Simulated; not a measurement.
A run on HRh: DFT, PBE, norm-conserving pseudopotentials, the program's default files, scalar-relativistic.

Command: `dft run input.yaml --threads 1 --pin off --max-ram 2048MiB --backend cpu --events-out ev --progress --plain --runs-dir out`

```yaml
crystal:
  lattice:
    - [0.0, 2.0124788818, 2.0124788818]
    - [2.0124788818, 0.0, 2.0124788818]
    - [2.0124788818, 2.0124788818, 0.0]
  atoms:
    - { symbol: H, position: [0.4375, 0.4375, 0.5625] }
    - { symbol: Rh, position: [0.0625, 0.0625, -0.0625], spin: -1.0 }
magnetization:
  spin_polarized: true
kpoints:
  mp_grid: { grid: [12, 12, 12] }
scf:
  occupations: { method: fermi_dirac, width: 0.05 }
hamiltonian:
  xc: pbe
  pseudopotentials: { kind: nc }
output:
  forces: true
  stress: true
  eigenvalues: true
  efg: { contact_densities: true }
  populations: true
```

Q: How does the run end?

A: It is refused before any iteration. The log ends:
```
Error: output.efg without hamiltonian.pseudopotentials.kind: paw|paw_fr|all_electron or hamiltonian.pseudopotentials.kind: all_electron — the all-electron EFG reconstruction needs the PAW one-centre densities; drop the efg request, or set kind: paw (paw_fr under spin-orbit coupling) (under a functional that reads the kinetic-energy density, kind: paw is refused in some combinations and carries risks of its own in the rest: see hamiltonian.xc for the refusals and hamiltonian.pseudopotentials.kind for the risks, both in the input reference; kind: paw is refused beside gw.static_remainder)
```

Timing: the run behind this (2 atoms in its input) lasted 0.02 s of wall time on one thread of Arm Neoverse V2. The host was shared with other jobs. The program was a development build.
